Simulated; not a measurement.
# MgSnP$_{2}$: consecutive steps of a trajectory

Computed with DFT PBEsol, scalar-relativistic, plane waves, PAW. The runs took a 420 eV cutoff, a shifted (0.5, 0.5, 0.5 steps) 2×2×2 mesh and Fermi–Dirac smearing (0.1 eV). The mesh is coarse. No spin polarisation.

16 atoms, starting at 1.04 times the perfect crystal's volume (space group I-42d, the cell as given, not relaxed at this level); Nosé–Hoover thermostat at 1200 K, fixed cell; 54 steps of 3 fs. The run is short and not equilibrated.

Positions in Å, velocities in 0.01 Å/fs, forces in eV/Å; dE is the potential energy from the first frame shown.

```xyz
16
Lattice="2.9891 -2.9891 5.8193 2.9891 -2.9891 -5.8193 5.9781 5.9781 0.0000" Properties=species:S:1:pos:R:3:v100:R:3:forces:R:3 pbc="T T T" time_fs=54.00 dE_eV=0.0000 T_K=807
Mg    3.1003    0.1439    2.5140    0.3999    0.3672   -0.4550   -0.3098   -0.2781    0.3479
Mg    5.9905    3.0406   -2.9369   -0.0156   -0.0573   -0.9296    0.1115   -0.3647    0.5915
Mg    3.1593   -3.1649   -0.1000    0.0697   -0.5463    0.2526    0.0178    0.2835   -0.2154
Mg    2.7583    3.1317   -0.1145   -0.7327   -0.2798    0.2350    0.9352    0.2042   -0.0700
Sn    2.8665    0.0703   -2.7937   -0.0972    0.0226    0.1448    0.4706   -0.5395   -0.2793
Sn    5.9587    3.0388    2.9293    0.1813    0.1824   -0.0215    0.6607    0.0633   -0.7578
Sn    0.0726   -0.0189    0.0049    0.1041   -0.0748    0.0485    0.2475    0.3049    0.1686
Sn    5.9603   -0.1634    0.1150   -0.1826   -0.1158   -0.0358   -0.2839    0.6281   -1.0215
P     4.3922   -1.3840    4.3363   -0.3237    0.7086   -0.4002   -0.4537   -0.2447   -0.2920
P     7.5010    1.3728   -1.3757    0.1772   -1.0499    0.7463   -0.6632    0.1870   -0.0723
P     4.5672   -4.5544    1.5091   -0.3727    0.0081   -0.1496    0.2378    0.3258   -0.1338
P     4.5177    1.7572    1.2081    0.2701   -0.6128   -0.5425    0.6467   -0.7105    0.2126
P     7.4644   -1.5596    1.6052    0.0388    0.0808    0.7015   -0.5007    0.3234   -0.0444
P     7.5993    4.3798    1.2519   -0.0748   -0.7487    0.0988   -0.5408    0.1904    0.5929
P     4.5022   -1.5373   -1.7091    0.6292    0.6337    0.1568    0.1828    0.2024    1.1377
P     7.5659    1.6372    4.3338   -0.1472    1.3301   -0.4289   -0.7584   -0.5756   -0.1648
16
Lattice="2.9891 -2.9891 5.8193 2.9891 -2.9891 -5.8193 5.9781 5.9781 0.0000" Properties=species:S:1:pos:R:3:v100:R:3:forces:R:3 pbc="T T T" time_fs=57.00 dE_eV=0.0775 T_K=780
Mg    3.1118    0.1545    2.5010    0.3592    0.3321   -0.4147   -0.4214   -0.3550    0.3840
Mg    5.9903    3.0382   -2.9639   -0.0046   -0.0974   -0.8515    0.0747   -0.2994    0.8322
Mg    3.1615   -3.1808   -0.0928    0.0719   -0.5116    0.2218    0.0096    0.3664   -0.3312
Mg    2.7379    3.1237   -0.1075   -0.6203   -0.2530    0.2299    1.0375    0.2795   -0.0451
Sn    2.8637    0.0708   -2.7894   -0.0871    0.0099    0.1397    0.4086   -0.5101   -0.2275
Sn    5.9644    3.0443    2.9284    0.1967    0.1851   -0.0413    0.4910    0.0465   -0.8437
Sn    0.0758   -0.0211    0.0064    0.1115   -0.0670    0.0527    0.2890    0.3827    0.1444
Sn    5.9547   -0.1667    0.1136   -0.1895   -0.1027   -0.0597   -0.1691    0.5110   -0.9154
P     4.3819   -1.3630    4.3238   -0.3690    0.6826   -0.4288   -0.4591   -0.4245   -0.2536
P     7.5054    1.3414   -1.3534    0.1154   -1.0308    0.7385   -0.6842    0.3897   -0.2138
P     4.5563   -4.5537    1.5045   -0.3437    0.0387   -0.1602    0.4384    0.3257   -0.0688
P     4.5268    1.7378    1.1921    0.3324   -0.6734   -0.5251    0.6371   -0.4822    0.2448
P     7.4648   -1.5567    1.6262   -0.0115    0.1091    0.6943   -0.5768    0.2682   -0.2229
P     7.5963    4.3575    1.2558   -0.1256   -0.7277    0.1527   -0.5309    0.3777    0.5409
P     4.5214   -1.5179   -1.7028    0.6455    0.6505    0.2627    0.0643    0.0536    1.0944
P     7.5604    1.6765    4.3207   -0.2124    1.2696   -0.4455   -0.6088   -0.9300   -0.1187
16
Lattice="2.9891 -2.9891 5.8193 2.9891 -2.9891 -5.8193 5.9781 5.9781 0.0000" Properties=species:S:1:pos:R:3:v100:R:3:forces:R:3 pbc="T T T" time_fs=60.00 dE_eV=0.1918 T_K=733
Mg    3.1219    0.1638    2.4892    0.3054    0.2885   -0.3698   -0.5263   -0.4190    0.4216
Mg    5.9903    3.0347   -2.9880    0.0027   -0.1295   -0.7467    0.0476   -0.2254    1.0346
Mg    3.1636   -3.1956   -0.0867    0.0722   -0.4672    0.1778   -0.0141    0.4441   -0.4351
Mg    2.7211    3.1165   -0.1007   -0.4972   -0.2182    0.2280    1.1042    0.3345   -0.0163
Sn    2.8613    0.0709   -2.7853   -0.0785   -0.0021    0.1359    0.3494   -0.4776   -0.1722
Sn    5.9705    3.0499    2.9268    0.2078    0.1878   -0.0632    0.2871    0.0492   -0.9210
Sn    0.0793   -0.0230    0.0080    0.1196   -0.0574    0.0562    0.3062    0.4443    0.1080
Sn    5.9489   -0.1696    0.1114   -0.1936   -0.0926   -0.0811   -0.0475    0.3847   -0.7925
P     4.3701   -1.3431    4.3105   -0.4140    0.6406   -0.4535   -0.4394   -0.5857   -0.2012
P     7.5079    1.3109   -1.3314    0.0531   -0.9935    0.7176   -0.6632    0.5780   -0.3567
P     4.5465   -4.5521    1.4995   -0.2966    0.0688   -0.1645    0.6236    0.3104    0.0039
P     4.5377    1.7168    1.1766    0.3929   -0.7126   -0.5046    0.5967   -0.2405    0.2806
P     7.4637   -1.5530    1.6468   -0.0685    0.1319    0.6704   -0.6377    0.1981   -0.4034
P     7.5918    4.3361    1.2611   -0.1752   -0.6897    0.2014   -0.5049    0.5544    0.4711
P     4.5409   -1.4982   -1.6933    0.6506    0.6536    0.3636   -0.0630   -0.0954    1.0125
P     7.5532    1.7134    4.3071   -0.2623    1.1771   -0.4561   -0.4187   -1.2542   -0.0340
16
Lattice="2.9891 -2.9891 5.8193 2.9891 -2.9891 -5.8193 5.9781 5.9781 0.0000" Properties=species:S:1:pos:R:3:v100:R:3:forces:R:3 pbc="T T T" time_fs=63.00 dE_eV=0.3344 T_K=671
Mg    3.1301    0.1718    2.4788    0.2394    0.2379   -0.3204   -0.6200   -0.4657    0.4555
Mg    5.9904    3.0304   -3.0087    0.0076   -0.1529   -0.6195    0.0332   -0.1471    1.1953
Mg    3.1658   -3.2089   -0.0821    0.0690   -0.4137    0.1219   -0.0492    0.5152   -0.5236
Mg    2.7081    3.1106   -0.0939   -0.3672   -0.1780    0.2293    1.1368    0.3680    0.0064
Sn    2.8590    0.0707   -2.7812   -0.0713   -0.0134    0.1335    0.2948   -0.4434   -0.1156
Sn    5.9769    3.0555    2.9246    0.2137    0.1907   -0.0871    0.0519    0.0673   -0.9863
Sn    0.0830   -0.0245    0.0098    0.1280   -0.0464    0.0587    0.2988    0.4902    0.0588
Sn    5.9431   -0.1722    0.1087   -0.1948   -0.0855   -0.0995    0.0823    0.2515   -0.6523
P     4.3570   -1.3246    4.2966   -0.4565    0.5844   -0.4728   -0.3927   -0.7234   -0.1301
P     7.5085    1.2818   -1.3103   -0.0059   -0.9393    0.6832   -0.6034    0.7527   -0.5025
P     4.5385   -4.5496    1.4946   -0.2330    0.0971   -0.1618    0.7838    0.2790    0.0824
P     4.5503    1.6950    1.1618    0.4486   -0.7293   -0.4803    0.5226    0.0097    0.3257
P     7.4607   -1.5488    1.6665   -0.1309    0.1479    0.6299   -0.6801    0.1196   -0.5777
P     7.5858    4.3161    1.2678   -0.2219   -0.6357    0.2432   -0.4600    0.7180    0.3832
P     4.5604   -1.4787   -1.6810    0.6435    0.6429    0.4559   -0.2024   -0.2470    0.8912
P     7.5447    1.7471    4.2933   -0.2933    1.0555   -0.4573   -0.1965   -1.5447    0.0898
16
Lattice="2.9891 -2.9891 5.8193 2.9891 -2.9891 -5.8193 5.9781 5.9781 0.0000" Properties=species:S:1:pos:R:3:v100:R:3:forces:R:3 pbc="T T T" time_fs=66.00 dE_eV=0.4957 T_K=599
Mg    3.1362    0.1781    2.4699    0.1626    0.1828   -0.2672   -0.6982   -0.4914    0.4800
Mg    5.9907    3.0256   -3.0252    0.0115   -0.1671   -0.4748    0.0313   -0.0686    1.3126
Mg    3.1678   -3.2204   -0.0794    0.0613   -0.3519    0.0562   -0.0902    0.5775   -0.5927
Mg    2.6991    3.1059   -0.0869   -0.2344   -0.1348    0.2326    1.1376    0.3801    0.0155
Sn    2.8570    0.0701   -2.7773   -0.0653   -0.0239    0.1325    0.2461   -0.4087   -0.0599
Sn    5.9834    3.0613    2.9216    0.2136    0.1943   -0.1126   -0.2074    0.0938   -1.0350
Sn    0.0870   -0.0257    0.0115    0.1361   -0.0344    0.0600    0.2690    0.5224   -0.0015
Sn    5.9372   -0.1747    0.1055   -0.1927   -0.0818   -0.1144    0.2226    0.1146   -0.4950
P     4.3427   -1.3080    4.2822   -0.4938    0.5163   -0.4847   -0.3189   -0.8354   -0.0380
P     7.5075    1.2546   -1.2904   -0.0582   -0.8691    0.6349   -0.5095    0.9142   -0.6510
P     4.5325   -4.5463    1.4898   -0.1555    0.1219   -0.1517    0.9106    0.2328    0.1632
P     4.5646    1.6731    1.1478    0.4964   -0.7228   -0.4511    0.4135    0.2630    0.3855
P     7.4558   -1.5442    1.6846   -0.1968    0.1567    0.5735   -0.7007    0.0407   -0.7383
P     7.5784    4.2980    1.2757   -0.2639   -0.5668    0.2763   -0.3943    0.8670    0.2779
P     4.5795   -1.4597   -1.6660    0.6229    0.6180    0.5359   -0.3563   -0.4034    0.7304
P     7.5356    1.7767    4.2796   -0.3030    0.9077   -0.4455    0.0449   -1.7986    0.2463
16
Lattice="2.9891 -2.9891 5.8193 2.9891 -2.9891 -5.8193 5.9781 5.9781 0.0000" Properties=species:S:1:pos:R:3:v100:R:3:forces:R:3 pbc="T T T" time_fs=69.00 dE_eV=0.6655 T_K=522
Mg    3.1399    0.1827    2.4627    0.0770    0.1255   -0.2115   -0.7574   -0.4939    0.4907
Mg    5.9911    3.0204   -3.0372    0.0158   -0.1724   -0.3176    0.0396    0.0056    1.3869
Mg    3.1695   -3.2300   -0.0788    0.0486   -0.2829   -0.0169   -0.1313    0.6280   -0.6384
Mg    2.6940    3.1025   -0.0799   -0.1020   -0.0910    0.2360    1.1102    0.3730    0.0072
Sn    2.8551    0.0692   -2.7733   -0.0604   -0.0337    0.1329    0.2035   -0.3743   -0.0072
Sn    5.9897    3.0672    2.9178    0.2071    0.1987   -0.1392   -0.4782    0.1187   -1.0603
Sn    0.0912   -0.0266    0.0134    0.1433   -0.0217    0.0596    0.2204    0.5439   -0.0698
Sn    5.9315   -0.1772    0.1018   -0.1872   -0.0814   -0.1254    0.3749   -0.0210   -0.3213
P     4.3274   -1.2936    4.2675   -0.5236    0.4385   -0.4874   -0.2201   -0.9221    0.0748
P     7.5050    1.2296   -1.2722   -0.1009   -0.7842    0.5725   -0.3888    1.0625   -0.8000
P     4.5291   -4.5423    1.4855   -0.0674    0.1421   -0.1340    0.9971    0.1745    0.2416
P     4.5801    1.6517    1.1347    0.5330   -0.6928   -0.4153    0.2701    0.5138    0.4637
P     7.4489   -1.5394    1.7009   -0.2642    0.1585    0.5028   -0.6956   -0.0311   -0.8785
P     7.5699    4.2821    1.2844   -0.2992   -0.4842    0.2992   -0.3067    1.0007    0.1566
P     4.5978   -1.4416   -1.6488    0.5871    0.5780    0.6000   -0.5261   -0.5665    0.5314
P     7.5265    1.8016    4.2666   -0.2901    0.7370   -0.4181    0.2884   -2.0119    0.4225
16
Lattice="2.9891 -2.9891 5.8193 2.9891 -2.9891 -5.8193 5.9781 5.9781 0.0000" Properties=species:S:1:pos:R:3:v100:R:3:forces:R:3 pbc="T T T" time_fs=72.00 dE_eV=0.8324 T_K=446
Mg    3.1408    0.1856    2.4572   -0.0152    0.0688   -0.1552   -0.7950   -0.4731    0.4847
Mg    5.9917    3.0152   -3.0443    0.0216   -0.1694   -0.1527    0.0539    0.0710    1.4201
Mg    3.1707   -3.2374   -0.0804    0.0312   -0.2083   -0.0946   -0.1663    0.6637   -0.6570
Mg    2.6929    3.1004   -0.0728    0.0268   -0.0486    0.2376    1.0591    0.3504   -0.0187
Sn    2.8533    0.0681   -2.7693   -0.0564   -0.0428    0.1346    0.1671   -0.3405    0.0408
Sn    5.9958    3.0732    2.9132    0.1941    0.2036   -0.1665   -0.7436    0.1300   -1.0540
Sn    0.0956   -0.0270    0.0151    0.1493   -0.0084    0.0576    0.1573    0.5577   -0.1422
Sn    5.9260   -0.1796    0.0979   -0.1777   -0.0842   -0.1322    0.5401   -0.1484   -0.1330
P     4.3113   -1.2817    4.2529   -0.5436    0.3531   -0.4789   -0.1002   -0.9853    0.2051
P     7.5015    1.2075   -1.2561   -0.1319   -0.6856    0.4960   -0.2503    1.1963   -0.9456
P     4.5285   -4.5378    1.4818    0.0275    0.1568   -0.1093    1.0385    0.1085    0.3118
P     4.5966    1.6315    1.1229    0.5552   -0.6398   -0.3711    0.0963    0.7557    0.5608
P     7.4400   -1.5347    1.7148   -0.3304    0.1544    0.4197   -0.6614   -0.0891   -0.9933
P     7.5605    4.2689    1.2937   -0.3257   -0.3893    0.3104   -0.1977    1.1187    0.0221
P     4.6147   -1.4250   -1.6300    0.5345    0.5223    0.6446   -0.7112   -0.7368    0.2978
P     7.5182    1.8209    4.2545   -0.2552    0.5472   -0.3740    0.5134   -2.1786    0.6007
```

Problem. What is the next frame?

Solution.
```xyz
16
Lattice="2.9891 -2.9891 5.8193 2.9891 -2.9891 -5.8193 5.9781 5.9781 0.0000" Properties=species:S:1:pos:R:3:v100:R:3:forces:R:3 pbc="T T T" time_fs=75.00 dE_eV=0.9843 T_K=376
Mg    3.1390    0.1869    2.4534   -0.1114    0.0154   -0.1001   -0.8100   -0.4314    0.4614
Mg    5.9924    3.0102   -3.0463    0.0292   -0.1594    0.0155    0.0696    0.1236    1.4150
Mg    3.1713   -3.2425   -0.0845    0.0102   -0.1299   -0.1735   -0.1901    0.6821   -0.6459
Mg    2.6956    3.0996   -0.0656    0.1497   -0.0091    0.2353    0.9896    0.3169   -0.0594
Sn    2.8517    0.0667   -2.7652   -0.0533   -0.0512    0.1374    0.1366   -0.3076    0.0823
Sn    6.0014    3.0794    2.9078    0.1749    0.2087   -0.1934   -0.9839    0.1151   -1.0073
Sn    0.1001   -0.0271    0.0168    0.1537    0.0053    0.0538    0.0842    0.5663   -0.2148
Sn    5.9208   -0.1822    0.0939   -0.1641   -0.0900   -0.1343    0.7163   -0.2590    0.0656
P     4.2948   -1.2724    4.2388   -0.5520    0.2620   -0.4577    0.0352   -1.0284    0.3470
P     7.4971    1.1885   -1.2424   -0.1499   -0.5745    0.4057   -0.1049    1.3135   -1.0825
P     4.5308   -4.5329    1.4789    0.1251    0.1653   -0.0785    1.0329    0.0396    0.3681
P     4.6134    1.6133    1.1125    0.5606   -0.5646   -0.3168   -0.0997    0.9812    0.6736
P     7.4291   -1.5301    1.7261   -0.3927    0.1457    0.3266   -0.5960   -0.1289   -1.0789
P     7.5504    4.2588    1.3030   -0.3415   -0.2833    0.3088   -0.0695    1.2202   -0.1216
P     4.6299   -1.4103   -1.6101    0.4638    0.4500    0.6667   -0.9086   -0.9122    0.0364
P     7.5112    1.8344    4.2441   -0.2008    0.3428   -0.3138    0.6983   -2.2911    0.7610
```

Wall times with 16 atoms in the input: PBEsol single point, 2 s; PBEsol dynamics run, 72 s. They ran on 4 threads (processor not recorded). Launch command: `dft run input.yaml --threads 4 --pin off --max-ram 5120MiB --backend cpu --events-out ev --progress --plain --runs-dir out`. Each time covers all that its run computed. The program was a development build.
